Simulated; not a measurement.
Ba4LiBi3O12: Quadrupolar parameters

The cell is a Materials Project structure (computed, not necessarily an observed phase), taken as it stands.

Space group Im-3m (No. 229); a = 8.6376 Å.

| site | Wyckoff | site symmetry | x | y | z |
| --- | --- | --- | --- | --- | --- |
| Ba | 8c | .-3m | 0.2500 | 0.2500 | 0.2500 |
| Li | 2a | m-3m | 0.0000 | 0.0000 | 0.0000 |
| Bi | 6b | 4/mm.m | 0.5000 | 0.0000 | 0.0000 |
| O9 | 12e | 4m.m | 0.2611 | 0.0000 | 0.0000 |
| O15 | 12d | -4m.2 | 0.2500 | 0.0000 | 0.5000 |

One atom of each set is listed; the run and its k-mesh use a cell of 20 atoms with edges of 7.48, 7.48, 7.48 Å.

The numbers come from a DFT calculation (PBE, plane waves and PAW, scalar-relativistic, 420 eV cutoff, Γ-centred 4×4×4 k-points, Fermi–Dirac smearing 0.02 eV).

C_Q = eQV_zz/h, which is 24.18 MHz for Q = 1 b and V_zz = 10²¹ V/m²; η = (V_xx − V_yy)/V_zz.

¹³⁵Ba: I = 3/2, Q = 153.0 mb; ⁶Li: I = 1, Q = -0.8080 mb; 209Bi: I = 9/2, Q = -516.0 mb; ¹⁷O: I = 5/2, Q = -25.58 mb. Quadrupole moments are those of Pyykkö's year-2017 table.

Problem. What field gradients does the calculation give at each kind of site?

Solution. 

```
site  atoms                                                      first shell  V_zz (10²¹ V/m²)     η  C_Q (MHz)
  Ba      4                                              12 O at 3.05–3.06 Å             -2.73  0.00      -10.1
  Li      1                                                    6 O at 2.26 Å              0.00     –          0
  Bi      3                                               6 O at 2.06–2.16 Å             -36.6  0.00        457
  O9      6  1 Bi at 2.06 Å, 1 Li at 2.26 Å, angle 180°; also 4 Ba at 3.06 Å             14.80  0.00      -9.16
 O15      6                  2 Bi at 2.16 Å, angle 180°; also 4 Ba at 3.05 Å             12.24  0.00      -7.57
```

An axis of threefold or higher order runs through Ba, Bi, O9 and O15, so V_zz lies along it and η is zero. Li sits on a cubic site, where every gradient vanishes.

The largest force is 0.3 eV/Å, so the atoms aren't at the calculated equilibrium and relaxing them would move these values. Spin–orbit coupling is left out, which by the program's warning shifts gradients at and beside heavy atoms such as Bi by some per cent, and by up to a factor of two. With a gap of 0.2 eV on this mesh, the gradients can still move by some per cent as the k-mesh gets denser.

Timing: the run behind this (20 atoms in its input) took 28 s of wall time on one thread of Arm Neoverse V2. The command was `dft run input.yaml --threads 1 --pin off --max-ram 2560MiB --backend cpu --events-out ev --progress --plain --runs-dir out`. The host was shared, and the program was a development build.
